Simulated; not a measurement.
# MgTe: a relaxation

The task: find the equilibrium cell of MgTe.

Program: an electronic-structure code. Level of theory: DFT PBEsol, scalar-relativistic, plane waves, PAW. These are calculated values, not measurements.

### Step 1. Starting point

The structure is cubic, space group F-43m (No. 216). Conventional cell: a = 6.464 Å, b = 6.464 Å, c = 6.464 Å, α = 90.00°, β = 90.00°, γ = 90.00°. Around Mg (site symmetry -43m) lie 4 Te at 2.80 Å. Te (site symmetry -43m) has 4 Mg at 2.80 Å as nearest neighbours.

As a file:

```cif
data_structure
_symmetry_space_group_name_H-M 'F-43m'
_symmetry_Int_Tables_number 216
_cell_length_a 6.4640
_cell_length_b 6.4640
_cell_length_c 6.4640
_cell_angle_alpha 90.000
_cell_angle_beta 90.000
_cell_angle_gamma 90.000
_cell_volume 270.09
loop_
_atom_site_label
_atom_site_type_symbol
_atom_site_symmetry_multiplicity
_atom_site_Wyckoff_symbol
_atom_site_fract_x
_atom_site_fract_y
_atom_site_fract_z
_atom_site_occupancy
Mg1 Mg 4 a 0.00000 0.00000 0.00000 1
Te1 Te 4 c 0.25000 0.25000 0.25000 1
```

The structure comes from the Materials Project (structure only).

### Step 2. A first look at the start

File input.yaml:

```yaml
crystal:
  lattice:
    - [0.0, 3.2319988239, 3.2319988239]
    - [3.2319988239, 0.0, 3.2319988239]
    - [3.2319988239, 3.2319988239, 0.0]
  atoms:
    - { symbol: Mg, position: [0.0, 0.0, 0.0] }
    - { symbol: Te, position: [0.75, 0.75, 0.75] }
basis:
  ecutwfc: 420
kpoints:
  mp_grid: { grid: [6, 6, 6] }
hamiltonian:
  xc: pbesol
scf:
  occupations: { method: gaussian, width: 0.1 }
output:
  forces: true
  stress: true
  eigenvalues: true
```

Launch:

```
> dft run input.yaml --threads 4 --pin off --max-ram 9216MiB --backend cpu --events-out ev --progress --plain --runs-dir out
```

What it wrote (excerpt; [...] marks lines left out):

```text
[...]
SCF converged after 6 iterations
Free energy (F): -8815.211066 eV
[...]
E sigma→0 (E₀):  -8815.211066 eV
Fermi energy:    5.353279 eV
[...]
--- Forces (eV/Å), atoms counted from 1 ---
  atom   1  Mg    -0.00000000     0.00000000     0.00000000
  atom   2  Te    -0.00000000     0.00000000     0.00000000
[...]
--- Stress (GPa, compression-positive) ---
       -0.407419      -0.000000      -0.000000
       -0.000000      -0.407419       0.000000
       -0.000000       0.000000      -0.407419
  P = ⅓ Tr σ = -0.4074 GPa (-4.074 kbar)
--- Band table (eV; the first three rows and the last of 16) ---
  k-point 0: bands = ["-70.5141", "-37.4556", "-37.4556", "-37.4556", "-30.8314", "-30.8314", "-30.8314", "-30.8232", "-30.8232", "-6.0180", "4.2025", "4.2025", "4.2025", "6.4993", "9.6386", "9.6386", "9.6386"]
[...]
```

It took 0.72 s on 4 threads of Arm Neoverse V1, shared host; peak memory 0.33 GiB.

From the probe: pressure -0.4 GPa, largest force 0.00 eV/Å, gap on this mesh 2.30 eV. The gap decides the next run's mesh: 8×8×8 points and a smearing of 0.02 eV.

### Step 3. The relaxation

Changes to input.yaml since step 2:

```diff
@@ -11,3 +11,3 @@
 kpoints:
-  mp_grid: { grid: [6, 6, 6] }
+  mp_grid: { grid: [8, 8, 8] }
 hamiltonian:
@@ -15,3 +15,3 @@
 scf:
-  occupations: { method: gaussian, width: 0.1 }
+  occupations: { method: gaussian, width: 0.02 }
 output:
@@ -20 +20,10 @@
   eigenvalues: true
+  write_density: true
+  write_potential: true
+  elf: true
+  volumetric_format: npy
+relax:
+  adjacent_minimum: "off"
+  f_tol: 0.005
+  max_steps: 80
+  cell: { stress_tol: 0.05 }
```

Launch:

```
> dft run input.yaml --threads 4 --pin off --max-ram 9216MiB --backend cpu --events-out ev --progress --plain --runs-dir out
```

What it wrote:

```text
Warning: RAYON_NUM_THREADS=4 ignored (pool sized by the plan → 4); use --threads N
Engine: dft, aarch64-unknown-linux-gnu
Pseudopotentials: kind: paw
Pseudopotential: Mg, paw, valence charge 10, recommended cutoff 420 eV (normal), Mg.paw
Pseudopotential: Te, paw, valence charge 16, recommended cutoff 420 eV (normal), Te.paw
Functional definition: PBEsol
  exchange = pbesol_x
  correlation = pbesol_c
Crystal: 2 atoms, lattice volume = 67.522 Å³
Basis set: ecut = 420 eV, 1363 PW (Γ), exchange–correlation on 64×64×64 points (8 copies of the dense FFT grid, shifted against one another)
Bands: 17, of which v1, the nominal top of the filled ones, is band 13 counted from 1 (12 counted from 0)
Symmetry: 24 space group operations
Space group: F-43m (ITA 216), of the structure as read, at distance tolerance 4.1e-5 Å
k-points: 29 of 512 (time reversal used)
Non-local potential: Mg, projectors of the file, l = 0: 3, l = 1: 2, l = 2: 1
Non-local potential: Te, projectors of the file, l = 0: 2, l = 1: 2, l = 2: 2, l = 3: 2
PAW form: soft (Blöchl's): semilocal exchange-correlation on the pseudo side does not see the compensation charge
PAW frozen core: Mg, regenerated for the run's functional, and the local potential with it (the file was generated under x = pbe(κ = 0.804, μ = 0.2195149727645171), c = pbe(β = 0.06672455060314922))
PAW frozen core: Te, regenerated for the run's functional, and the local potential with it (the file was generated under x = pbe(κ = 0.804, μ = 0.2195149727645171), c = pbe(β = 0.06672455060314922))
PAW one-centre angular grid: Mg, 110 points (default); XC on 64 Gauss nodes
PAW one-centre angular grid: Te, 590 points (default); XC on 64 Gauss nodes
Initial density: superposition of atomic densities (neutral atoms: chi_scale 0, normalization atom), corrected by the library's trained network
Initial wavefunctions: pseudopotential atomic-orbital guess
Functional: x = pbesol(κ = 0.804, μ = 0.12345679012345678), c = pbesol(β = 0.046)
SCF iter   1: F=—  HF=-8815.215136 eV  |F-HF|=—  |Δ(HF+E_count)|=         —  Δρ=2.08e-3  dr2=3.85e-3  ethr=1.77e-3  ⟨swp⟩=6.0  Hψ=2691  notcnv=0
preconditioner: auto → none  [insulator: Δε(μ)=2.293 eV  Ē_g=9.085 eV  σ=0.020 eV  W_gap=1.00  n_scr=14 (ndim 8)  ℏωp=12.8 eV  f_vac=0.114  D(μ)=0.00/eV (n_scr^D=0)  ε∞_Penn≈3.0]
SCF iter   2: F=—  HF=-8815.212679 eV  |F-HF|=—  |Δ(HF+E_count)|=   2.46e-3  Δρ=9.14e-4  dr2=4.04e-4  ethr=1.48e-5  ⟨swp⟩=2.0  Hψ=1093  notcnv=0
SCF iter   3: F=—  HF=-8815.212713 eV  |F-HF|=—  |Δ(HF+E_count)|=   3.48e-5  Δρ=2.20e-4  dr2=2.20e-5  ethr=1.55e-6  ⟨swp⟩=2.0  Hψ=878  notcnv=0
SCF iter   4: F=—  HF=-8815.212712 eV  |F-HF|=—  |Δ(HF+E_count)|=   1.54e-6  Δρ=6.73e-5  dr2=2.16e-6  ethr=8.46e-8  ⟨swp⟩=2.2  Hψ=817  notcnv=0
iter 5 did not close the SCF: its close was put off for the readings that it lacked (scf_convergence_deferred on its scf_iter line)
SCF iter   5: F=-8815.212713 eV  HF=-8815.212713 eV  |F-HF|=1.49e-10  |Δ(HF+E_count)|=   1.26e-6  Δρ=3.99e-6  dr2=1.13e-8  ethr=8.30e-9  ⟨swp⟩=2.0  Hψ=609  notcnv=0
SCF iter   6: F=-8815.212713 eV  HF=-8815.212713 eV  |F-HF|=7.71e-10  |Δ(HF+E_count)|=   3.80e-9  Δρ=1.48e-6  dr2=1.32e-9  ethr=4.34e-11  ⟨swp⟩=6.3  Hψ=3070  notcnv=0
SCF 1 converged in 6 iterations: F = -8815.212713 eV  dr2 = 1.32e-9
relax step   1: F+E_penalty+E_count = -8815.21271321 eV  Δ(F+E_penalty+E_count) = +0.000e0 eV  max|allowed force component| = 8.254e-17 eV/Å  Δτ_max = 0.0000 Å  P = -0.415 GPa  Ω = 67.522 Å³  (6 SCF iters, dr2 threshold 1.00e-7 eV, accepted)
Crystal: 2 atoms, lattice volume = 66.534 Å³
Basis set: ecut = 420 eV, 1291 PW (Γ), exchange–correlation on 64×64×64 points (8 copies of the dense FFT grid, shifted against one another)
Initial density: handed on by an earlier stage of this run
Initial wavefunctions: those handed on with the density
iter 1 solved again at ethr=6.16e-7 eV; its pass at ethr=3.10e-3 eV (dr2=1.60e-4 eV) is discarded
SCF iter   1: F=—  HF=-8815.213825 eV  |F-HF|=—  |Δ(HF+E_count)|=         —  Δρ=3.75e-4  dr2=1.83e-4  ethr=6.16e-7  ⟨swp⟩=2.8  Hψ=3437  notcnv=0
preconditioner: auto → none  [insulator: Δε(μ)=2.355 eV  Ē_g=9.156 eV  σ=0.020 eV  W_gap=1.00  n_scr=14 (ndim 8)  ℏωp=12.9 eV  f_vac=0.096  D(μ)=0.00/eV (n_scr^D=0)  ε∞_Penn≈3.0]
SCF iter   2: F=—  HF=-8815.213762 eV  |F-HF|=—  |Δ(HF+E_count)|=   6.31e-5  Δρ=1.50e-4  dr2=2.36e-5  ethr=6.16e-7  ⟨swp⟩=2.3  Hψ=851  notcnv=0
SCF iter   3: F=—  HF=-8815.213760 eV  |F-HF|=—  |Δ(HF+E_count)|=   1.77e-6  Δρ=4.32e-5  dr2=1.19e-6  ethr=9.08e-8  ⟨swp⟩=2.0  Hψ=609  notcnv=0
SCF iter   4: F=-8815.213760 eV  HF=-8815.213760 eV  |F-HF|=2.12e-8  |Δ(HF+E_count)|=   1.51e-7  Δρ=1.05e-5  dr2=8.94e-8  ethr=7.69e-10  ⟨swp⟩=11.9  Hψ=4133  notcnv=0
SCF 2 converged in 4 iterations: F = -8815.213760 eV  dr2 = 8.94e-8
relax step   2: F+E_penalty+E_count = -8815.21376041 eV  Δ(F+E_penalty+E_count) = -1.047e-3 eV  max|allowed force component| = 3.166e-17 eV/Å  Δτ_max = 0.0000 Å  P = +0.109 GPa  Ω = 66.534 Å³  energy of the carried Pulay correction = +8.245e-5 eV  (4 SCF iters, dr2 threshold 2.00e-7 eV, accepted)
Crystal: 2 atoms, lattice volume = 66.737 Å³
iter 1 solved again at ethr=2.87e-8 eV; its pass at ethr=3.10e-3 eV (dr2=7.45e-6 eV) is discarded
SCF iter   1: F=—  HF=-8815.213817 eV  |F-HF|=—  |Δ(HF+E_count)|=         —  Δρ=7.73e-5  dr2=8.06e-6  ethr=2.87e-8  ⟨swp⟩=3.1  Hψ=3336  notcnv=0
preconditioner: auto → none  [insulator: Δε(μ)=2.349 eV  Ē_g=9.147 eV  σ=0.020 eV  W_gap=1.00  n_scr=14 (ndim 8)  ℏωp=12.9 eV  f_vac=0.097  D(μ)=0.00/eV (n_scr^D=0)  ε∞_Penn≈3.0]
SCF iter   2: F=—  HF=-8815.213811 eV  |F-HF|=—  |Δ(HF+E_count)|=   6.14e-6  Δρ=2.82e-5  dr2=9.11e-7  ethr=2.87e-8  ⟨swp⟩=2.2  Hψ=848  notcnv=0
SCF iter   3: F=—  HF=-8815.213811 eV  |F-HF|=—  |Δ(HF+E_count)|=   1.59e-7  Δρ=8.65e-6  dr2=5.08e-8  ethr=3.50e-9  ⟨swp⟩=2.0  Hψ=609  notcnv=0
SCF iter   4: F=-8815.213811 eV  HF=-8815.213811 eV  |F-HF|=8.44e-10  |Δ(HF+E_count)|=   1.08e-9  Δρ=2.10e-6  dr2=3.10e-9  ethr=1.14e-10  ⟨swp⟩=8.9  Hψ=3023  notcnv=0
SCF 3 converged in 4 iterations: F = -8815.213811 eV  dr2 = 3.10e-9
relax step   3: F+E_penalty+E_count = -8815.21381078 eV  Δ(F+E_penalty+E_count) = -5.037e-5 eV  max|allowed force component| = 4.228e-17 eV/Å  Δτ_max = 0.0000 Å  P = -0.002 GPa  Ω = 66.737 Å³  energy of the carried Pulay correction = +6.541e-5 eV  (4 SCF iters, dr2 threshold 2.97e-8 eV, accepted)
Initial wavefunctions: pseudopotential atomic-orbital guess (no wavefunctions were taken with the density)
iter 1 solved again at ethr=3.20e-7 eV; its pass at ethr=3.10e-3 eV (dr2=8.33e-5 eV) is discarded
SCF iter   1: F=—  HF=-8815.213741 eV  |F-HF|=—  |Δ(HF+E_count)|=         —  Δρ=8.41e-6  dr2=9.02e-9  ethr=3.20e-7  ⟨swp⟩=3.6  Hψ=4066  notcnv=0
eigensolver tolerance schedule: the retry pair's looser diagonalisation over-reported the residual by 9228.25 of it (diagonalisation noise at 20.61 of the residual, at the tolerance the schedule requests for it); recorded, not acted on — ethr = c·dr2/N_el stays at c = 1.0e-1
preconditioner: auto → none  [insulator: Δε(μ)=2.348 eV  Ē_g=9.146 eV  σ=0.020 eV  W_gap=1.00  n_scr=14 (ndim 8)  ℏωp=12.9 eV  f_vac=0.096  D(μ)=0.00/eV (n_scr^D=0)  ε∞_Penn≈3.0]
SCF iter   2: F=—  HF=-8815.213738 eV  |F-HF|=—  |Δ(HF+E_count)|=   3.00e-6  Δρ=3.89e-6  dr2=3.99e-9  ethr=3.47e-11  ⟨swp⟩=3.8  Hψ=1200  notcnv=0
SCF iter   3: F=—  HF=-8815.213738 eV  |F-HF|=—  |Δ(HF+E_count)|=   2.37e-9  Δρ=1.23e-6  dr2=8.03e-10  ethr=1.53e-11  ⟨swp⟩=2.0  Hψ=841  notcnv=0
SCF iter   4: F=—  HF=-8815.213738 eV  |F-HF|=—  |Δ(HF+E_count)|=  7.82e-11  Δρ=4.30e-7  dr2=6.60e-11  ethr=3.09e-12  ⟨swp⟩=2.6  Hψ=734  notcnv=0
SCF iter   5: F=-8815.213738 eV  HF=-8815.213738 eV  |F-HF|=1.82e-12  |Δ(HF+E_count)|=  2.36e-11  Δρ=6.15e-8  dr2=3.48e-12  ethr=1.00e-12  ⟨swp⟩=7.2  Hψ=2273  notcnv=0
SCF 4 converged in 5 iterations: F = -8815.213738 eV  dr2 = 3.48e-12
relax step   4: F+E_penalty+E_count = -8815.21373849 eV  Δ(F+E_penalty+E_count) = +7.230e-5 eV  max|allowed force component| = 5.645e-17 eV/Å  Δτ_max = 0.0000 Å  P = -0.002 GPa  Ω = 66.737 Å³  stress off target by 2.06e-3 GPa  SCF on the basis re-selected at this cell (its energy is not comparable with the rows above)  (5 SCF iters)
basis re-selected at this cell: Δ(F+E_penalty+E_count) = +7.230e-5 eV, ΔP = +0.000 GPa vs the last step (what re-selecting the basis moved, of the pressure what is left beyond the Pulay correction that the steps carried, after the strain that the cell walked since its last selection, with what the two solves' SCF thresholds leave and, on support functions, any second-order correction that the steps lacked; it is no measure of the basis error at this ecutwfc). This SCF's stress stands 2.06e-3 GPa from its target on what of the cell is left free (relax.cell.stress_tol is 5.00e-2 GPa) and its largest allowed force component is 5.65e-17 eV/Å (relax.f_tol is 5.00e-3 eV/Å): within both
SCF converged after 5 iterations
Free energy (F): -8815.213738 eV
Harris-Foulkes:  -8815.213738 eV  (|F-HF|=1.82e-12)
Internal energy: -8815.213738 eV  (E = F + TS)
E sigma→0 (E₀):  -8815.213738 eV
Fermi energy:    5.486608 eV
--- Per-component energies (eV) ---
  E_band       = -665.904189
  E_kinetic    = 256.844346
  E_local      = -3299.397787  (includes V_loc(G=0)·N_el)
  E_nonlocal   = -211.014940
  E_hartree    = 1568.896682
  E_xc         = -152.000703
  E_vxc        = -141.358200  (∫ρ·V_xc dr)
  E_paw        = -4866.916299  (= ΣΔE_a)
  E_vpaw       = -408.770745  (= ΣTr[D̂ρ^β])
  E_aug_tail   = -0.000197  (compensation charges beyond the density's cutoff)
  E_ewald      = -2112.058518
  E_core_change = 0.433677  (= ΣΔE_core)
  E_smearing   = -0.000000  (= −TS)
  E_closure    = 0.000000  (closes the sum)
  Σ components = -8815.213738   (vs F -8815.213738, Δ=0.00e0)
--- Forces (eV/Å), atoms counted from 1 ---
  atom   1  Mg     0.00000000     0.00000000     0.00000000
  atom   2  Te     0.00000000     0.00000000     0.00000000
  max |Σ_I F_I| component: 1.18e-16 eV/Å
--- Stress (GPa, compression-positive) ---
       -0.002064      -0.000000      -0.000000
        0.000000      -0.002064       0.000000
       -0.000000       0.000000      -0.002064
  P = ⅓ Tr σ = -0.0021 GPa (-0.021 kbar)
--- Band table (eV; the first three rows and the last of 29) ---
  k-point 0: bands = ["-70.3782", "-37.3200", "-37.3200", "-37.3200", "-30.7288", "-30.7288", "-30.7288", "-30.7202", "-30.7202", "-5.9484", "4.3127", "4.3127", "4.3127", "6.6603", "9.7665", "9.7665", "9.7665"]
  k-point 1: bands = ["-70.3782", "-37.3200", "-37.3200", "-37.3200", "-30.7288", "-30.7287", "-30.7287", "-30.7202", "-30.7202", "-5.8720", "3.5124", "4.2408", "4.2408", "7.3263", "9.6969", "9.9370", "9.9370"]
  k-point 2: bands = ["-70.3782", "-37.3201", "-37.3200", "-37.3200", "-30.7289", "-30.7286", "-30.7286", "-30.7202", "-30.7202", "-5.6731", "2.2954", "4.0830", "4.0830", "7.7221", "10.0921", "10.0921", "10.3668"]
  k-point 28: bands = ["-70.3782", "-37.3201", "-37.3201", "-37.3200", "-30.7291", "-30.7287", "-30.7281", "-30.7203", "-30.7200", "-5.1337", "1.5962", "2.3875", "2.8260", "8.7852", "9.9808", "10.4580", "10.6502"]
--- Relaxed structure (3 steps of the walk, 3 accepted, 1 SCFs on fresh bases) ---
  F+E_penalty+E_count = -8815.21373849 eV   max|allowed force component| = 5.645e-17 eV/Å   (the final SCF, on the basis selected at the relaxed cell)
  cell:  # Å, volume = 66.7370 Å³
    - [1.1209818472370295e-33, 3.219428821135693, 3.219428821135693]
    - [3.219428821135693, 3.566760423026913e-33, 3.219428821135693]
    - [3.219428821135693, 3.219428821135693, 5.503001795527236e-33]
  atoms:
    - { symbol: Mg, position: [1.0130204507647442e-33, -8.739784281107596e-34, -1.2712413499792868e-33] }
    - { symbol: Te, position: [0.7499999999999999, 0.7499999999999999, 0.7499999999999999] }
```

It took 4.5 s on 4 threads of Arm Neoverse V1, shared host; peak memory 0.38 GiB.

The steps of the relaxation:

```csv
step,E - E(step 1) (eV/cell),largest force component (eV/Å),pressure (GPa),volume (Å³)
1,0.0000,0.0000,-0.42,67.52
2,-0.0010,0.0000,0.11,66.53
3,-0.0011,0.0000,0.00,66.74
4,-0.0010,0.0000,0.00,66.74
```

Step 1 is the start. Step 4 repeats the geometry before it on a plane-wave basis chosen anew for that cell, so its energy need not be comparable with the rows above.

Lengths and angles in the start's conventional setting:

|  | before | after | change |
| --- | --- | --- | --- |
| a (Å) | 6.464 | 6.439 | -0.4 % |
| b (Å) | 6.464 | 6.439 | -0.4 % |
| c (Å) | 6.464 | 6.439 | -0.4 % |
| volume (Å³/atom) | 33.76 | 33.37 | -1.2 % |
| shortest distance (Å) | 2.799 | 2.788 | -0.4 % |
| space group (0.01 Å) | F-43m | F-43m | same |

The run keeps the 24 symmetry operations of the start, so it could not have lowered the symmetry.

Axes a, b and c in the maps are those of this run's conventional cell (a, b, c = 6.439, 6.439, 6.439 Å).

Density in a lattice plane of the grid's cell (edges 6.44 and 6.44 Å, at 0.000 of the third edge), which holds Mg.

Ten even steps from '0' (0.01 e/Å³) to '9' (31.41 e/Å³):
```
420000000000000000000002
000000000000000000000000
000000000000000000000000
000000000000000000000000
000000000000000000000000
000000000000000000000000
000000000000000000000000
000000000000000000000000
000000000002420000000000
000000000015951000000000
000000000002420000000000
000000000000000000000000
000000000000000000000000
000000000000000000000000
000000000000000000000000
000000000000000000000000
000000000000000000000000
000000000000000000000000
420000000000000000000002
951000000000000000000015
```
Columns run along the first of these edges and rows up along the second, over one cell in 24 and 20 even steps from the bottom left corner. Atoms in the plane (fractional): Mg at (0.00, 0.00), Mg at (0.50, 0.50).

ELF in the same plane.

Ten even steps from '0' (0.01) to '9' (0.66):
```
564013321000000012331046
431046543100000134564013
001589875310001357898510
125899987531113578999852
124799999742124799999742
113578999852125899987531
001357898510001589875310
000134564013431046543100
000012331046564013321000
000001110154245101110000
000012331046564013321000
000134564013431046543100
001357898510001589875310
113578999852125899987531
124799999742124799999742
125899987531113578999852
001589875310001357898510
431046543100000134564013
564013321000000012331046
245101110000000001110154
```
Columns run along the first of these edges and rows up along the second, over one cell in 24 and 20 even steps from the bottom left corner. Atoms in the plane (fractional): Mg at (0.00, 0.00), Mg at (0.50, 0.50).

Both are smooth fields of the valence electrons: close to the nuclei they are not physical.

Outside the cores ELF peaks at 0.84 on the Te–Mg line, 1.4 Å from Te.

### Step 4. Variant: xc_grid 1, xc revpbe, ecutwfc left out

File input.yaml:

```yaml
crystal:
  lattice:
    - [0.0, 3.2194288211, 3.2194288211]
    - [3.2194288211, 0.0, 3.2194288211]
    - [3.2194288211, 3.2194288211, 0.0]
  atoms:
    - { symbol: Mg, position: [0.0, 0.0, 0.0] }
    - { symbol: Te, position: [0.75, 0.75, 0.75] }
basis:
  xc_grid: 1
kpoints:
  mp_grid: { grid: [8, 8, 8] }
hamiltonian:
  xc: revpbe
scf:
  occupations: { method: gaussian, width: 0.02 }
output:
  forces: true
  eigenvalues: true
  stress: true
```

Launch:

```
> dft run input.yaml --threads 4 --pin off --max-ram 9216MiB --backend cpu --events-out ev --progress --plain --runs-dir out
```

What it wrote (excerpt; [...] marks lines left out):

```text
Warning: RAYON_NUM_THREADS=4 ignored (pool sized by the plan → 4); use --threads N
[...]
Pseudopotentials: kind: paw
Pseudopotential: Mg, paw, valence charge 10, recommended cutoff 420 eV (normal), Mg.paw
Pseudopotential: Te, paw, valence charge 16, recommended cutoff 420 eV (normal), Te.paw
Functional definition: revPBE
[...]
Crystal: 2 atoms, lattice volume = 66.737 Å³
Basis set: ecut = 420 eV, 1291 PW (Γ)
Bands: 17, of which v1, the nominal top of the filled ones, is band 13 counted from 1 (12 counted from 0)
Symmetry: 24 space group operations
Space group: F-43m (ITA 216), of the structure as read, at distance tolerance 4.1e-5 Å
k-points: 29 of 512 (time reversal used)
[...]
SCF iter   1: F=—  HF=-8913.898008 eV  |F-HF|=—  |Δ(HF+E_count)|=         —  Δρ=1.67e-3  dr2=8.30e-4  ethr=1.77e-3  ⟨swp⟩=6.1  Hψ=2705  notcnv=0
[...]
SCF iter   6: F=-8913.896399 eV  HF=-8913.896399 eV  |F-HF|=7.56e-9  |Δ(HF+E_count)|=   3.84e-7  Δρ=2.09e-6  dr2=2.89e-9  ethr=3.07e-10  ⟨swp⟩=3.8  Hψ=2330  notcnv=0
[...]
SCF converged after 6 iterations
Free energy (F): -8913.896399 eV
[...]
E sigma→0 (E₀):  -8913.896399 eV
Fermi energy:    5.796081 eV
[...]
--- Forces (eV/Å), atoms counted from 1 ---
  atom   1  Mg    -0.00000000     0.00000000     0.00000000
  atom   2  Te    -0.00000000     0.00000000     0.00000000
[...]
--- Stress (GPa, compression-positive) ---
        2.115181       0.000000       0.000000
        0.000000       2.115181       0.000000
        0.000000       0.000000       2.115181
  P = ⅓ Tr σ = 2.1152 GPa (21.152 kbar)
--- Band table (eV; the first three rows and the last of 29) ---
  k-point 0: bands = ["-70.6937", "-37.3095", "-37.3095", "-37.3095", "-30.5714", "-30.5714", "-30.5714", "-30.5633", "-30.5633", "-5.7007", "4.4879", "4.4879", "4.4879", "7.1041", "10.0318", "10.0318", "10.0318"]
[...]
```

Run time: 1.1 s. Hardware: 4 threads of Arm Neoverse V1, shared host; peak memory 0.33 GiB.

```tsv
run	ending	energy change	pressure (GPa)	gap (eV)	force (eV/Å)	cycles	time
step 3	converged	-	0.0	2.35	0.00	-	4.5 s
variant	converged	not comparable	2.1	2.62	0.00	6	1.1 s
```

Total energies don't compare across a change of functional; the pressure goes from 0.0 to 2.1 GPa and the gap on the mesh goes from 2.35 to 2.62 eV. The numerical grids changed too.

### Step 5. Outcome

```
                                                                quantity                                                                                            value
                                             relaxed cell (conventional)                        a = 6.439 Å, b = 6.439 Å, c = 6.439 Å, α = 90.00°, β = 90.00°, γ = 90.00°
                                                    space group (0.01 Å)                                                                                  F-43m (No. 216)
                                                                  volume                                                                                    33.37 Å³/atom
 formation energy (elements from runs with the same settings, not shown)                                                                                    -0.83 eV/atom
                                                         gap on the mesh                                                                                          2.35 eV
step 4, run with xc_grid 1, xc revpbe, ecutwfc left out (against step 3)  converged; the pressure goes from 0.0 to 2.1 GPa; the gap on the mesh goes from 2.35 to 2.62 eV
```

**Reading.** The cell shrank by 1.2 % in volume on relaxing. Spin-orbit coupling is left out, which matters for the bands of Te.

These are semilocal Kohn-Sham gaps, which aren't the measured quantity. Such gaps usually fall short of the measured ones; spin-orbit coupling, left out here, narrows gaps with Te, so the two errors partly cancel.
